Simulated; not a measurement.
# MoPt: the effect of functional

The system is MoPt.

```
Pt Mo
1.0
     2.80254    0.00000    0.00000
    -1.40127    2.42707    0.00000
     0.00000    0.00000    4.49670
Pt Mo
1 1
Cartesian
  0.0000 1.6180 2.2484
  1.4013 0.8090 0.0000
```

The cell comes from a database or a generator and needn't be the stable form of this composition.

The cell isn't the ideal one: volume scaled by 0.98.

Alike in all runs:

```yaml
Program: an electronic-structure code
Task: single point
Potentials_or_basis: all-electron LAPW, scalar-relativistic
Cutoff: 264 eV (chosen from the basis error)
Basis_error_allowed: 0.001 eV/atom
k_mesh: 11 × 11 × 6
Occupations: fermi-dirac, width 0.05 eV
Spin: no spin polarisation
```

```csv
functional,pressure (GPa)
LDA,-10.7
PBEsol,-5.7
r2SCAN,?
```

Question: What does the run with functional r2SCAN give?

Answer: Pressure -1.1 GPa.

Time and hardware: 3 timed runs behind this (inputs of 2 atoms) took 99 s to 2 min of wall time each, on one thread of Intel Xeon at 2.5 GHz (Skylake/Cascade Lake). The hosts were shared, so the times are rough. The program was a development build.
